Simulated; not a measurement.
# CrCuO2 (R-3m): the equilibrium volume, part 4 of 4

At what volume is CrCuO2 (R-3m) free of pressure?

DFT r²SCAN, scalar-relativistic, plane waves, PAW (the target; the first runs use scalar-relativistic PBE). The steps go on from the part before.

## Step 5: Stepping to 10.915 Å³/atom, shape and atoms relaxed

File input.yaml:

```yaml
crystal:
  lattice:
    - [1.4908332803, 0.8607329958, 5.6706897707]
    - [-1.4908332803, 0.8607329958, 5.6706897707]
    - [0.0, -1.7214659912, 5.6706897708]
  atoms:
    - { symbol: Cr, position: [0.5, 0.5, 0.5], spin: 2.69 }
    - { symbol: Cu, position: [0.0, 0.0, 0.0], spin: 0.05 }
    - { symbol: O, position: [0.1079636755, 0.1079636755, 0.1079636755] }
    - { symbol: O, position: [0.8920363245, 0.8920363245, 0.8920363245] }
basis:
  ecutwfc: 500
  ecutrho_ratio: 4
kpoints:
  mp_grid: { grid: [10, 10, 10] }
hamiltonian:
  xc: r2scan
scf:
  occupations: { method: gaussian, width: 0.05 }
output:
  forces: true
  stress: true
  eigenvalues: true
  populations: true
magnetization:
  spin_polarized: true
relax:
  f_tol: 0.01
  max_steps: 40
  cell: { stress_tol: 0.1, fix: [volume] }
```

Launch:

```bash
dft run input.yaml --threads 4 --pin off --max-ram 7168MiB --backend cpu --events-out ev --progress --plain --runs-dir out
```

Log:

```text
Warning: RAYON_NUM_THREADS=4 ignored (pool sized by the plan → 4); use --threads N
basis.fft_grid_basis auto: the FFT boxes are laid along the combinations [[1, 0, -1], [0, 1, -1], [0, 0, 1]] of the cell's own vectors, 2.982, 2.982 and 5.926 Å long. The dense box has 24×24×45 points. Along the cell's own vectors, as sized, it would have 45×45×45, 3.52 times as many. Of the 12 symmetry operations that the crystal satisfies within crystal.symmetry.tolerance (time reversal apart; of a slab, those that keep its plane) the dense box along the cell's own vectors carries 12, and the one as laid loses 8 of those. basis.fft_grid_basis: typed keeps the cell's own vectors: state it where this run's energies or levels are differenced outside the engine with another run's, or held beside a run that keeps those vectors.
Engine: dft, aarch64-unknown-linux-gnu
Pseudopotentials: kind: paw
Pseudopotential: Cr, paw, valence charge 14, recommended cutoff 500 eV (meta_gga), Cr.paw
Pseudopotential: Cu, paw, valence charge 19, recommended cutoff 500 eV (meta_gga), Cu.paw
Pseudopotential: O, paw, valence charge 6, recommended cutoff 500 eV (meta_gga), O.paw
Functional definition: r2SCAN
  parameter k0 = 0.174
  parameter k1 = 0.065
  parameter a1 = 4.9479
  exchange = r2scan_x(k0 = k0, k1 = k1, a1 = a1)
  correlation = r2scan_c
Crystal: 4 atoms, lattice volume = 43.660 Å³
Basis set: ecut = 500 eV, 1131 PW (Γ), FFT grids on a1−a3, a2−a3, a3, exchange–correlation on 96×96×180 points (64 copies of the dense FFT grid, shifted against one another)
Bands: 29, of which v1, the nominal top of the filled ones, is band 23 counted from 1 (22 counted from 0)
Symmetry: 12 space group operations
Space group: R-3m (ITA 166), of the structure as read, at distance tolerance 3.5e-5 Å
Magnetic group: BNS 166.97 (UNI 1327), of the structure as read, at distance tolerance 3.5e-5 Å
k-points: 116 of 1000
Non-local potential: Cr, projectors of the file, l = 0: 3, l = 1: 2, l = 2: 3, l = 3: 1
Non-local potential: Cu, projectors of the file, l = 0: 3, l = 1: 2, l = 2: 3, l = 3: 1
Non-local potential: O, projectors of the file, l = 0: 2, l = 1: 2, l = 2: 1
PAW form: soft (Blöchl's): semilocal exchange-correlation on the pseudo side does not see the compensation charge
PAW frozen core: Cr, regenerated for the run's functional (the file was generated under x = pbe(κ = 0.804, μ = 0.2195149727645171), c = pbe(β = 0.06672455060314922))
PAW frozen core: Cu, regenerated for the run's functional (the file was generated under x = pbe(κ = 0.804, μ = 0.2195149727645171), c = pbe(β = 0.06672455060314922))
PAW frozen core: O, regenerated for the run's functional (the file was generated under x = pbe(κ = 0.804, μ = 0.2195149727645171), c = pbe(β = 0.06672455060314922))
PAW one-centre angular grid: Cr, 590 points (default); XC on 160 Gauss nodes
PAW one-centre angular grid: Cu, 590 points (default); XC on 160 Gauss nodes
PAW one-centre angular grid: O, 302 points (default); XC on 160 Gauss nodes
Initial density: superposition of atomic densities (chi_scale 0.1, normalization cell, long waves kept (reshape's long-wave potential 0.31 eV rms))
Starting moments: Σ|m| = 2.74 μB on 2 of 4 sites
Initial wavefunctions: pseudopotential atomic-orbital guess
Functional: x = r2scan, c = r2scan; τ floored in thin density (d = 2e-4 eV/Å³)
SCF iter   1: F=—  HF=-11152.141195 eV  |F-HF|=—  |Δ(HF+E_count)|=         —  Δρ=5.41e-2 (↑5.00e-2 ↓5.41e-2)  dr2=1.72e0  dr2_τ=5.85e-2  dr2_m=5.76e-1  M=3.000 μB ∫|m|=3.041 μB  β_m=1.00  ethr=3.10e-3  ⟨swp⟩=4.6  Hψ=22664  notcnv=0
Mixer restart at iter 1: flushing history
preconditioner: auto → none  [insulator: Δε(μ)=0.618 eV  Ē_g=11.138 eV  σ=0.050 eV  W_gap=1.00  n_scr=16 (ndim 8)  ℏωp=30.3 eV  f_vac=0.000  D(μ)=0.00/eV (n_scr^D=0)  ε∞_Penn≈8.4]
SCF iter   2: F=—  HF=-11152.587900 eV  |F-HF|=—  |Δ(HF+E_count)|=   4.47e-1  Δρ=3.29e-2 (↑3.29e-2 ↓2.80e-2)  dr2=6.42e-1  dr2_τ=1.10e-2  dr2_m=1.89e-2  M=3.000 μB ∫|m|=3.034 μB  β_m=1.00  ethr=3.10e-3  ⟨swp⟩=2.0  Hψ=14777  notcnv=0  defer=303  κ⁻¹=1.0e0(r=1)
SCF iter   3: F=—  HF=-11152.632327 eV  |F-HF|=—  |Δ(HF+E_count)|=   4.44e-2  Δρ=1.63e-2 (↑1.63e-2 ↓1.51e-2)  dr2=1.36e-1  dr2_τ=5.68e-3  dr2_m=2.01e-3  M=3.000 μB ∫|m|=3.030 μB  β_m=1.00  ethr=1.43e-3  ⟨swp⟩=2.0  Hψ=11306  notcnv=0  defer=297  κ⁻¹=4.1e-2(r=2)
SCF iter   4: F=—  HF=-11152.828652 eV  |F-HF|=—  |Δ(HF+E_count)|=         —  Δρ=1.09e-2 (↑1.07e-2 ↓1.09e-2)  dr2=5.39e-2  dr2_τ=2.52e-3  dr2_m=2.47e-3  M=3.000 μB ∫|m|=3.056 μB  β_m=1.00  ethr=3.03e-4  ⟨swp⟩=2.1  Hψ=9922  notcnv=0  defer=297
Mixer restart at iter 4: flushing history
SCF iter   5: F=—  HF=-11152.881393 eV  |F-HF|=—  |Δ(HF+E_count)|=   5.27e-2  Δρ=7.02e-3 (↑7.02e-3 ↓6.97e-3)  dr2=2.30e-2  dr2_τ=1.24e-3  dr2_m=9.78e-5  M=3.000 μB ∫|m|=3.059 μB  β_m=1.00  ethr=1.20e-4  ⟨swp⟩=2.6  Hψ=12439  notcnv=0  defer=299  κ⁻¹=1.0e0(r=1)
SCF iter   6: F=—  HF=-11152.926473 eV  |F-HF|=—  |Δ(HF+E_count)|=   4.51e-2  Δρ=5.25e-3 (↑5.25e-3 ↓5.06e-3)  dr2=1.65e-2  dr2_τ=4.17e-4  dr2_m=2.29e-5  M=3.000 μB ∫|m|=3.059 μB  β_m=1.00  ethr=5.10e-5  ⟨swp⟩=2.0  Hψ=12925  notcnv=0  defer=299  κ⁻¹=4.7e-1(r=2)
SCF iter   7: F=—  HF=-11152.946262 eV  |F-HF|=—  |Δ(HF+E_count)|=   1.98e-2  Δρ=1.38e-3 (↑1.38e-3 ↓1.17e-3)  dr2=1.17e-3  dr2_τ=2.58e-5  dr2_m=8.99e-5  M=3.000 μB ∫|m|=3.055 μB  β_m=1.00  ethr=3.66e-5  ⟨swp⟩=2.0  Hψ=13825  notcnv=0  defer=299  κ⁻¹=1.9e-2(r=3)
SCF iter   8: F=—  HF=-11152.947291 eV  |F-HF|=—  |Δ(HF+E_count)|=   1.03e-3  Δρ=4.85e-4 (↑4.57e-4 ↓4.85e-4)  dr2=2.36e-4  dr2_τ=2.75e-6  dr2_m=3.84e-6  M=3.000 μB ∫|m|=3.051 μB  β_m=1.00  ethr=2.60e-6  ⟨swp⟩=2.1  Hψ=10314  notcnv=0  defer=299  κ⁻¹=3.2e-3(r=4)
SCF iter   9: F=—  HF=-11152.947220 eV  |F-HF|=—  |Δ(HF+E_count)|=   7.05e-5  Δρ=2.49e-4 (↑2.33e-4 ↓2.49e-4)  dr2=5.71e-5  dr2_τ=1.04e-6  dr2_m=5.47e-8  M=3.000 μB ∫|m|=3.051 μB  β_m=1.00  ethr=5.25e-7  ⟨swp⟩=1.0  Hψ=6728  notcnv=0  defer=299  κ⁻¹=5.8e-4(r=5)
SCF iter  10: F=—  HF=-11152.947219 eV  |F-HF|=—  |Δ(HF+E_count)|=   1.94e-6  Δρ=6.82e-5 (↑5.09e-5 ↓6.82e-5)  dr2=2.49e-6  dr2_τ=1.24e-7  dr2_m=2.08e-7  M=3.000 μB ∫|m|=3.050 μB  β_m=1.00  ethr=1.27e-7  ⟨swp⟩=2.1  Hψ=9838  notcnv=0  defer=299  κ⁻¹=5.2e-5(r=6)
SCF iter  11: F=—  HF=-11152.947221 eV  |F-HF|=—  |Δ(HF+E_count)|=   2.75e-6  Δρ=3.60e-5 (↑3.60e-5 ↓3.07e-5)  dr2=1.20e-6  dr2_τ=1.01e-8  dr2_m=8.37e-9  M=3.000 μB ∫|m|=3.050 μB  β_m=1.00  ethr=5.53e-9  ⟨swp⟩=2.0  Hψ=11579  notcnv=0  defer=299  κ⁻¹=3.6e-6(r=7)
SCF iter  12: F=—  HF=-11152.947222 eV  |F-HF|=—  |Δ(HF+E_count)|=   3.74e-7  Δρ=1.83e-5 (↑1.83e-5 ↓1.51e-5)  dr2=2.83e-7  dr2_τ=2.69e-9  dr2_m=3.66e-9  M=3.000 μB ∫|m|=3.050 μB  β_m=1.00  ethr=2.66e-9  ⟨swp⟩=1.0  Hψ=6728  notcnv=0  defer=299  κ⁻¹=7.5e-7(r=8)
SCF iter  13: F=—  HF=-11152.947222 eV  |F-HF|=—  |Δ(HF+E_count)|=   1.62e-7  Δρ=6.52e-6 (↑6.52e-6 ↓5.36e-6)  dr2=3.41e-8  dr2_τ=2.33e-10  dr2_m=2.90e-10  M=3.000 μB ∫|m|=3.050 μB  β_m=1.00  ethr=6.29e-10  ⟨swp⟩=2.2  Hψ=8571  notcnv=0  defer=299  κ⁻¹=4.5e-7(r=8)
SCF iter  14: F=-11152.947222 eV  HF=-11152.947222 eV  |F-HF|=4.00e-10  |Δ(HF+E_count)|=   2.90e-8  Δρ=3.30e-6 (↑3.30e-6 ↓2.61e-6)  dr2=1.08e-8  dr2_τ=4.74e-11  dr2_m=7.98e-11  M=3.000 μB ∫|m|=3.050 μB  ethr=7.59e-11  ⟨swp⟩=6.9  Hψ=23146  notcnv=0
SCF 1 converged in 14 iterations: F = -11152.947222 eV  dr2 = 1.08e-8
relax step   1: F+E_penalty+E_count = -11152.94722183 eV  Δ(F+E_penalty+E_count) = +0.000e0 eV  max|allowed force component| = 7.496e-3 eV/Å  Δτ_max = 0.0000 Å  P = -0.045 GPa  Ω = 43.660 Å³  fix = [volume]  reactions: volume -0.045 GPa  (14 SCF iters, dr2 threshold 1.00e-7 eV, accepted)
Initial density: handed on by an earlier stage of this run
Starting moments: Σ|m| = 2.74 μB on 2 of 4 sites; this step starts from the density that it was given
Initial wavefunctions: pseudopotential atomic-orbital guess (no wavefunctions were taken with the density)
iter 1 solved again at ethr=3.13e-8 eV; its pass at ethr=3.10e-3 eV (dr2=1.41e-5 eV) is discarded
SCF iter   1: F=—  HF=-11152.947224 eV  |F-HF|=—  |Δ(HF+E_count)|=         —  Δρ=5.94e-6 (↑5.94e-6 ↓3.74e-6)  dr2=3.09e-8  dr2_τ=2.98e-10  dr2_m=6.86e-10  M=3.000 μB ∫|m|=3.050 μB  β_m=1.00  ethr=3.13e-8  ⟨swp⟩=3.0  Hψ=41804  notcnv=0
preconditioner: auto → none  [insulator: Δε(μ)=1.718 eV  Ē_g=11.030 eV  σ=0.050 eV  W_gap=1.00  n_scr=16 (ndim 8)  ℏωp=30.3 eV  f_vac=0.015  D(μ)=0.00/eV (n_scr^D=0)  ε∞_Penn≈8.5]
SCF iter   2: F=—  HF=-11152.947222 eV  |F-HF|=—  |Δ(HF+E_count)|=   2.25e-6  Δρ=5.52e-6 (↑5.52e-6 ↓2.15e-6)  dr2=2.07e-8  dr2_τ=3.30e-10  dr2_m=1.64e-9  M=3.000 μB ∫|m|=3.050 μB  β_m=1.00  ethr=6.86e-11  ⟨swp⟩=2.0  Hψ=11477  notcnv=0  κ⁻¹=1.0e0(r=1)
SCF iter   3: F=—  HF=-11152.947222 eV  |F-HF|=—  |Δ(HF+E_count)|=  1.27e-10  Δρ=2.72e-6 (↑2.72e-6 ↓1.59e-6)  dr2=6.91e-9  dr2_τ=5.97e-11  dr2_m=1.90e-10  M=3.000 μB ∫|m|=3.050 μB  β_m=1.00  ethr=4.60e-11  ⟨swp⟩=1.5  Hψ=7161  notcnv=0  κ⁻¹=1.1e-2(r=2)
SCF iter   4: F=—  HF=-11152.947222 eV  |F-HF|=—  |Δ(HF+E_count)|=   1.40e-9  Δρ=1.51e-6 (↑1.51e-6 ↓1.03e-6)  dr2=2.04e-9  dr2_τ=8.05e-12  dr2_m=2.99e-11  M=3.000 μB ∫|m|=3.050 μB  β_m=1.00  ethr=1.54e-11  ⟨swp⟩=2.2  Hψ=10082  notcnv=0  κ⁻¹=1.0e-3(r=3)
SCF iter   5: F=—  HF=-11152.947222 eV  |F-HF|=—  |Δ(HF+E_count)|=  8.20e-10  Δρ=9.04e-7 (↑9.04e-7 ↓6.16e-7)  dr2=6.26e-10  dr2_τ=3.17e-12  dr2_m=1.25e-11  M=3.000 μB ∫|m|=3.050 μB  β_m=1.00  ethr=4.53e-12  ⟨swp⟩=1.5  Hψ=7292  notcnv=0  κ⁻¹=3.9e-4(r=4)
SCF iter   6: F=—  HF=-11152.947222 eV  |F-HF|=—  |Δ(HF+E_count)|=   1.52e-9  Δρ=3.72e-7 (↑3.72e-7 ↓2.51e-7)  dr2=8.44e-11  dr2_τ=2.52e-12  dr2_m=3.31e-12  M=3.000 μB ∫|m|=3.050 μB  β_m=1.00  ethr=1.39e-12  ⟨swp⟩=2.0  Hψ=11829  notcnv=0  κ⁻¹=3.1e-5(r=5)
SCF iter   7: F=-11152.947222 eV  HF=-11152.947222 eV  |F-HF|=2.18e-11  |Δ(HF+E_count)|=  1.71e-10  Δρ=1.21e-7 (↑1.21e-7 ↓1.07e-7)  dr2=1.76e-11  dr2_τ=2.78e-13  dr2_m=6.54e-13  M=3.000 μB ∫|m|=3.050 μB  ethr=1.00e-12  ⟨swp⟩=2.1  Hψ=19637  notcnv=0
SCF 2 converged in 7 iterations: F = -11152.947222 eV  dr2 = 1.76e-11
relax step   2: F+E_penalty+E_count = -11152.94722184 eV  Δ(F+E_penalty+E_count) = -5.592e-9 eV  max|allowed force component| = 7.484e-3 eV/Å  Δτ_max = 0.0000 Å  P = -0.045 GPa  Ω = 43.660 Å³  fix = [volume]  reactions: volume -0.045 GPa  stress off target by 9.11e-2 GPa on what of the cell is left free  SCF on the basis re-selected at this cell (its energy is not comparable with the rows above)  (7 SCF iters)
basis re-selected at this cell: Δ(F+E_penalty+E_count) = -5.592e-9 eV, ΔP = -0.000 GPa vs the last step (what re-selecting the basis moved, of the pressure what is left beyond the Pulay correction that the steps carried, after the strain that the cell walked since its last selection, with what the two solves' SCF thresholds leave and, on support functions, any second-order correction that the steps lacked; it is no measure of the basis error at this ecutwfc). This SCF's stress stands 9.11e-2 GPa from its target on what of the cell is left free (relax.cell.stress_tol is 1.00e-1 GPa) and its largest allowed force component is 7.48e-3 eV/Å (relax.f_tol is 1.00e-2 eV/Å): within both
SCF converged after 7 iterations
Stability not checked: this state was not tested for a lower state beside it, because the mixer in use, unlike msr1, does not test its closes by its own steps (another_mixer; see scf.mixing.algorithm and scf.lower_state_search)
Magnetization: 3.0000 μB (24.0000 up, 21.0000 down)
Absolute magnetization: 3.0521 μB (∫|ρ↑−ρ↓|, with the PAW one-centre terms)
Spin contamination: 0.0172 ħ² per cell (⟨S²⟩ above its minimum at these occupations)
Per-site moments (μB) at R_I (Å): [(2.450224341104391, 0.8209439888533221), (0.0010611102837541605, 0.7576327814574209), (0.011390412399036615, 0.7576327814574209), (0.011390412399036638, 0.7576327814574227)]
Free energy (F): -11152.947222 eV
Harris-Foulkes:  -11152.947222 eV  (|F-HF|=2.18e-11)
Internal energy: -11152.947222 eV  (E = F + TS)
E sigma→0 (E₀):  -11152.947222 eV
Fermi energy:    12.307146 eV
--- Per-component energies (eV) ---
  E_band       = -722.599648
  E_kinetic    = 992.724683
  E_local      = -6919.869564  (includes V_loc(G=0)·N_el)
  E_nonlocal   = 577.302880
  E_hartree    = 2971.725166
  E_xc         = -365.637154
  E_vxc        = -531.250081  (∫ρ·V_xc dr)
  E_paw        = -3206.133351  (= ΣΔE_a)
  E_vpaw       = -819.213927  (= ΣTr[D̂ρ^β])
  E_aug_tail   = 0.002229  (compensation charges beyond the density's cutoff)
  E_vtau       = 34.253712  (kinetic-family band-sum trace: ∫τ·v_τ [+ j·A + Jᵃ·Aᵃ] dr)
  E_ewald      = -5202.424793
  E_core_change = -0.637317  (= ΣΔE_core)
  E_smearing   = -0.000000  (= −TS)
  E_closure    = -0.000000  (closes the sum)
  Σ components = -11152.947222   (vs F -11152.947222, Δ=0.00e0)
--- Forces (eV/Å), atoms counted from 1 ---
  atom   1  Cr    -0.00000000     0.00000000    -0.00000000
  atom   2  Cu    -0.00000000     0.00000000     0.00000000
  atom   3  O      0.00000000     0.00000000     0.00748353
  atom   4  O      0.00000000    -0.00000000    -0.00748353
  max |Σ_I F_I| component: 2.60e-18 eV/Å
--- Stress (GPa, compression-positive) ---
        0.000467       0.000000       0.000000
        0.000000       0.000467      -0.000000
        0.000000      -0.000000      -0.136137
  P = ⅓ Tr σ = -0.0451 GPa (-0.451 kbar)
--- Band table (eV; the first three rows and the last of 232) ---
  k-point 0 ↑: bands = ["-104.0926", "-64.3809", "-60.0817", "-59.8573", "-59.8573", "-34.5919", "-34.5106", "-34.5106", "-9.8041", "-8.3153", "3.1122", "5.5859", "5.5859", "7.4223", "7.7527", "8.5972", "8.5972", "9.4430", "9.4430", "9.5915", "9.5915", "10.1121", "10.1121", "10.3614", "14.1397", "14.9302", "14.9302", "18.7424", "20.7570"]
  k-point 1 ↑: bands = ["-104.0925", "-64.3791", "-60.0816", "-59.8584", "-59.8576", "-34.5888", "-34.5279", "-34.5144", "-9.7072", "-8.3278", "3.2572", "5.3338", "5.6636", "7.5035", "7.6654", "8.2896", "8.3877", "9.4734", "9.5303", "9.6176", "9.6258", "10.2029", "10.3049", "10.3958", "14.2659", "14.6826", "14.8799", "19.2019", "21.0043"]
  k-point 2 ↑: bands = ["-104.0923", "-64.3743", "-60.0813", "-59.8613", "-59.8583", "-34.5811", "-34.5725", "-34.5243", "-9.4451", "-8.3630", "3.6518", "4.9251", "5.8669", "6.6122", "7.7637", "7.8328", "8.5664", "9.4527", "9.6406", "9.6862", "9.7358", "10.3029", "10.5310", "10.6114", "14.1492", "14.6584", "14.7765", "20.1834", "21.5843"]
  k-point 115 ↓: bands = ["-104.0967", "-60.7154", "-60.0838", "-59.8615", "-59.8615", "-30.8244", "-30.8244", "-30.8065", "-9.5885", "-8.4453", "4.7562", "5.7271", "6.2268", "6.2268", "7.9175", "7.9750", "7.9750", "9.5190", "9.5190", "10.5164", "10.5164", "14.1721", "14.1721", "15.0203", "15.3254", "16.1986", "16.1986", "17.9699", "21.5441"]
--- Relaxed structure (1 steps of the walk, 1 accepted, 1 SCFs on fresh bases) ---
  F+E_penalty+E_count = -11152.94722184 eV   max|allowed force component| = 7.484e-3 eV/Å   (the final SCF, on the basis selected at the relaxed cell)
  cell:  # Å, volume = 43.6601 Å³
    - [1.4908332802728141, 0.8607329958588326, 5.670689770706548]
    - [-1.4908332802728141, 0.8607329958588326, 5.670689770706548]
    - [0.0, -1.7214659911882544, 5.670689770786905]
  atoms:
    - { symbol: Cr, position: [0.4999999999999999, 0.4999999999999999, 0.49999999999999994] }
    - { symbol: Cu, position: [0.0, 0.0, 0.0] }
    - { symbol: O, position: [0.10796367549999997, 0.10796367549999997, 0.1079636755] }
    - { symbol: O, position: [0.8920363244999998, 0.8920363244999998, 0.8920363244999999] }
--- Löwdin populations: 4 sites ---
  site symbol       q [e]    m [muB]
     0     Cr     12.7083     2.8564
     1     Cu     18.4092     0.0408
     2      O      6.8453     0.0262
     3      O      6.8453     0.0262
  spilling = 0.004264 (of n_electrons = 45.000000)
```

It took 23 s on 4 threads of Arm Neoverse V2, shared host; peak memory 0.71 GiB.

Relaxation path:

| step | energy from step 1 (meV/atom) | largest force component (eV/Å) | pressure (GPa) | volume (Å³/atom) |
| --- | --- | --- | --- | --- |
| 1 | 0.0 | 0.007 | -0.04 | 10.915 |
| 2 | 0.0 | 0.007 | -0.05 | 10.915 |

Step 1 is the start. Step 2 repeats the geometry before it on a plane-wave basis chosen anew for the final cell, which leaves the energy as it was. The run keeps the 12 symmetry operations that it found, so it can't reach a distortion that breaks them.

This gives: volume 10.915 Å³/atom, pressure -0.05 GPa, gap on the mesh 1.72 eV, spin moments in the atoms' spheres Cr 2.45 μB.

## Step 6: The volume search in one table

| step | level | mesh | relaxed | volume (Å³/atom) | pressure (GPa) |
| --- | --- | --- | --- | --- | --- |
| 2 | PBE | 8×8×8 | all | 11.196 | 0.15 |
| 3 | r²SCAN | 10×10×10 | shape, atoms | 11.196 | -4.07 |
| 4 | r²SCAN | 10×10×10 | shape, atoms | 10.892 | 0.35 |
| 5 | r²SCAN | 10×10×10 | shape, atoms | 10.915 | -0.05 |

The cell before and after:

| cell as typed | before | after | change |
| --- | --- | --- | --- |
| a (Å) | 5.973 | 5.926 | -0.8 % |
| b (Å) | 5.973 | 5.926 | -0.8 % |
| c (Å) | 5.973 | 5.926 | -0.8 % |
| α (°) | 28.92 | 29.14 | +0.22° |
| β (°) | 28.92 | 29.14 | +0.22° |
| γ (°) | 28.92 | 29.14 | +0.22° |
| volume (Å³/atom) | 11.020 | 10.915 | -1.0 % |
| shortest distance (Å) | 1.852 | 1.837 | -0.8 % |
| space group | R-3m | R-3m | same |

## Step 7: Results

The summary covers parts 1 to 4. Changes of volume or cell count from the first structure of part 1.

```
               quantity                                                                        value
                 volume                                                               10.915 Å³/atom
               pressure                                                                    -0.05 GPa
      conventional cell  a = 2.982 Å, b = 2.982 Å, c = 17.012 Å, α = 90.00°, β = 90.00°, γ = 120.00°
        gap on the mesh                                                                      1.72 eV
spin moments in spheres                                                                   Cr 2.45 μB
```

From the first run shown, the volume went from 11.02 to 10.92 Å³/atom (-1.0 %) in 4 runs, where the pressure is zero within 0.05 GPa.

The gaps are Kohn-Sham values of a semilocal functional, not quasiparticle or optical gaps. Such gaps usually fall short of the measured ones.
